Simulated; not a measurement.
# Density of states of HfH$_{2}$

```
CELL_PARAMETERS angstrom
-1.73900 1.73900 2.18050
1.73900 -1.73900 2.18050
1.73900 1.73900 -2.18050
ATOMIC_POSITIONS crystal
Hf 0.00000 0.00000 0.00000
H 0.75000 0.25000 0.50000
H 0.25000 0.75000 0.50000
```

The cell is COD entry 2310961, as deposited and not checked against the literature; nothing was relaxed.

Spin–orbit coupling is left out, though it moves levels of the heavy atoms by tenths of an eV or more.

Level of theory: DFT, PBE, all-electron LAPW, scalar-relativistic.

Sampling and basis: a Γ-centred 12×12×12 k mesh, Fermi–Dirac smearing of 0.03 eV, basis error target 0.5 meV/atom, no spin polarisation.

(1) Which of the resolved shells contributes most within 0.3 eV of the Fermi level?

(2) Where is the centre of the filled Hf 5d states between -14 eV and the top of the filled states?

(3) Tabulate the density of states.

Answers

(1) Hf 5d, with 97 % of all states there; Hf 6s follows with 1 %.

(2) -3.73 eV from the Fermi level.

(3) States per eV and cell, averaged over 0.6 eV, from -5.8 to 2.4 eV, with energies (bin centres) from the Fermi level; empty bins are left out. The partial columns, the largest 3 alone, are projections on Löwdin-orthogonalised atomic shells (those that the program's projection atoms carry: the occupied ones and, for some elements, an empty d or f shell; other empty shells have no column), summed over atoms of an element. Weights on diffuse s and p shells depend on that basis and aren't pure angular character.
```tsv
E (eV)	total	Hf 5d	H 1s	Hf 6s
-5.6	1.37	0.48	0.81	0.02
-5.0	0.41	0.17	0.22	0.01
-4.4	0.13	0.06	0.07	0.00
-3.8	0.13	0.09	0.04	0.01
-3.2	0.28	0.23	0.03	0.01
-2.6	0.58	0.52	0.03	0.02
-2.0	0.66	0.61	0.02	0.01
-1.4	0.63	0.58	0.01	0.01
-0.8	0.65	0.62	0.01	0.01
-0.2	0.57	0.56	0.00	0.01
0.4	0.91	0.87	0.01	0.01
1.0	1.26	1.16	0.02	0.04
1.6	1.15	1.03	0.03	0.05
2.2	0.91	0.81	0.03	0.02
```

Run time: the run behind this (3 atoms in its input) needed 38 s of wall time on one thread (processor not recorded). The program was a development build.
